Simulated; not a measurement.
The system is VIr.

```
Ir V
1.0
     2.76974    0.00000    0.00000
     0.00000    2.76974    0.00000
     0.00000    0.00000    3.65100
Ir V
1 1
Cartesian
  0.0000 0.0000 0.0000
  1.3849 1.3849 1.8255
```

Base run:

| Quantity | Value |
| --- | --- |
| Program | unnamed code |
| Functional | PBE |
| Potentials or basis | built-in PAW |
| Cutoff | 420 eV (not typed: the program's choice for these potentials) |
| k mesh | 10 × 10 × 7 |
| Occupations | gaussian, width 0.1 eV |
| Spin | collinear spin, ferromagnetic start |
| Starting moments | [0.6, 2.0] μB |

Its results: band gap on the k mesh none (metal or under the smearing width); pressure -2.1 GPa; net moment 0.00 μB per cell.

Problem. The run is repeated on the same cell with these changes: functional from PBE to LDA; occupations from gaussian, width 0.1 eV to gaussian, width 0.02 eV. What comes out?

Solution. Band gap on the k mesh none (metal or under the smearing width); pressure -16.9 GPa; net moment 0.00 μB per cell.

Caveats: the starting moments weren't kept; so large a pressure means that the cell lies far from this level's equilibrium, or that cutoff or potentials fall short (some runs); the PAW data sets come from PBE, with cores solved anew for the run's functional, which leaves a small shift of forces and pressure (some runs).

Wall-clock times with 2 atoms in the input: LDA single point, 5 s; PBE single point, 5.3 s. They ran on 2 threads of Arm Neoverse V1. Launch command: `dft run input.yaml --threads 2 --pin off --max-ram 5632MiB --backend cpu --events-out ev --progress --plain --runs-dir out`. This isn't a like-for-like benchmark. The hosts were shared, and the program was a development build.
